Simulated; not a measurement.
# AlGaAs2: the cost of one run

Program: an electronic-structure code. Level of theory: DFT PBE, scalar-relativistic, plane waves, PAW. These are calculated values, not measurements.

8 further runs of the same task are left out: 8 set aside as unsound or not needed.

**1. The system as given**

It takes space group R3m (No. 160, trigonal). The conventional cell has a = 4.057 Å, b = 4.057 Å, c = 19.870 Å, α = 90.00°, β = 90.00°, γ = 120.00°. Al (site symmetry 3m) is surrounded by 4 As at 2.48 Å. Around Ga (site symmetry 3m) lie 4 As at 2.49 Å. Around As (site symmetry 3m) lie 1 Al at 2.48 Å and 3 Ga at 2.49 Å. Around As (site symmetry 3m) lie 3 Al at 2.48 Å and 1 Ga at 2.49 Å.

As a file:

```cif
data_structure
_symmetry_space_group_name_H-M 'P 1'
_symmetry_Int_Tables_number 1
_cell_length_a 7.0254
_cell_length_b 7.0254
_cell_length_c 7.0254
_cell_angle_alpha 33.567
_cell_angle_beta 33.567
_cell_angle_gamma 33.567
_cell_volume 94.43
loop_
_atom_site_label
_atom_site_type_symbol
_atom_site_fract_x
_atom_site_fract_y
_atom_site_fract_z
_atom_site_occupancy
Al1 Al 0.99973 0.99973 0.99973 1
Ga1 Ga 0.50016 0.50016 0.50016 1
As1 As 0.12463 0.12463 0.12463 1
As2 As 0.62548 0.62548 0.62548 1
```

It goes back to an entry of the Materials Project, which need not be the stable form.

This cell was relaxed beforehand with the same method: volume 23.61 Å³/atom, gap on the mesh 0.69 eV.

**4. Plan of the scan**

The energy is mapped over two normal modes frozen in (zone-centre modes of the cell shown, which folds in the wave vector (0, 1/2, 1/2) of the primitive cell).

- amplitude of mode 4 (63 cm⁻¹), largest displacement: 7 values from −0.505 to 0.505 Å
- amplitude of mode 5 (64 cm⁻¹), largest displacement: 7 values from −0.505 to 0.505 Å

Nothing else is relaxed (the cell and all other modes fixed). Energies count from the relaxed high-symmetry cell. Points are written as (first, second).

The patterns, per unit of each coordinate (Å):

| atom | x1 | y1 | z1 | x2 | y2 | z2 |
| --- | --- | --- | --- | --- | --- | --- |
| Al1 | 0.249 | -0.431 | 0.000 | -0.341 | -0.197 | -0.550 |
| Al2 | -0.249 | 0.431 | 0.000 | 0.341 | 0.197 | 0.550 |
| Ga3 | -0.500 | 0.866 | 0.000 | 0.116 | 0.067 | 0.991 |
| Ga4 | 0.500 | -0.866 | 0.000 | -0.116 | -0.067 | -0.991 |
| As5 | 0.456 | -0.790 | 0.000 | -0.339 | -0.196 | -0.568 |
| As6 | -0.456 | 0.790 | 0.000 | 0.339 | 0.196 | 0.568 |
| As7 | -0.263 | 0.456 | 0.000 | 0.120 | 0.069 | 0.920 |
| As8 | 0.263 | -0.456 | 0.000 | -0.120 | -0.069 | -0.920 |

(The set-up runs are not shown.)

**5. Point (−0.505 Å, −0.505 Å)**

The input, input.yaml:

```yaml
crystal:
  lattice:
    - [2.028655882, -3.5137350587, 0.0]
    - [2.028655882, 1.1712450196, 6.6234030866]
    - [-6.0859676461, -3.5137350587, 0.0]
  atoms:
    - { symbol: Al, position: [0.4380262646, 1.0411607258, 0.4854204786] }
    - { symbol: Al, position: [0.0619737354, 0.957217576, 1.0140389554] }
    - { symbol: Ga, position: [0.6244666492, 0.424927881, -0.0154126111] }
    - { symbol: Ga, position: [-0.1244666492, 0.5760473536, 0.5157376893] }
    - { symbol: As, position: [0.3864043831, 0.417200669, 0.6109258873] }
    - { symbol: As, position: [0.1135956169, 0.330597302, 0.1383401031] }
    - { symbol: As, position: [0.5655369661, 0.8063150803, 0.1120549177] }
    - { symbol: As, position: [-0.0655369661, 0.9465394123, 0.6388965799] }
basis:
  ecutwfc: 420
kpoints:
  mp_grid: { grid: [8, 4, 4] }
hamiltonian:
  xc: pbe
  pseudopotentials: { kind: paw, paw: { folder: soft_1 } }
scf:
  occupations: { method: gaussian, width: 0.05 }
output:
  forces: true
  stress: true
  eigenvalues: true
  write_density: true
  write_potential: true
  elf: true
  volumetric_format: npy
```

Started as:

```
$ dft run input.yaml --threads 2 --pin off --max-ram 4096MiB --backend cpu --events-out ev --progress --plain --runs-dir out
```

What time and memory should one allow on 2 threads of Arm Neoverse N1, shared host?

About 1.9 min, with a peak of 0.74 GiB.
